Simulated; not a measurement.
NaVS2:

```
CELL_PARAMETERS angstrom
1.79930 1.03883 6.46105
-1.79930 1.03883 6.46105
0.00000 -2.07765 6.46105
ATOMIC_POSITIONS crystal
V 0.00000 0.00000 0.00000
S 0.73562 0.73562 0.73562
S 0.26438 0.26438 0.26438
Na 0.50000 0.50000 0.50000
```

The cell comes from a database or a generator and needn't be the stable form of this composition.

Program: an electronic-structure code. Alike in all runs: task band structure; level r2SCAN+U; potentials or basis built-in PAW; spin collinear, ferromagnetic start; cell as given; k mesh 9 × 9 × 9; cutoff (eV) 500; smearing fermi-dirac 0.05 eV.

Q: Order these runs on this cell by their pressure, lowest first.
A. U V d U = 1 eV
B. U V d U = 8 eV
C. U V d U = 3 eV
D. U V d U = 6 eV

A: A (1.1 GPa), C (2.8 GPa), D (5.0 GPa), B (11.1 GPa).

Caveats: the magnetic or orbital state may not be the lowest; the PAW data sets come from PBE, with cores solved anew for the run's functional, which leaves a small shift of forces and pressure.

Not every run made on this cell is shown here.

Timing: 4 timed runs behind this (r2SCAN+U band structure; inputs of 4 atoms) needed 2.7 to 4.1 min of wall time each, on 2 threads of Arm Neoverse V2. The hosts were shared, so the times are rough. The program was a development build.
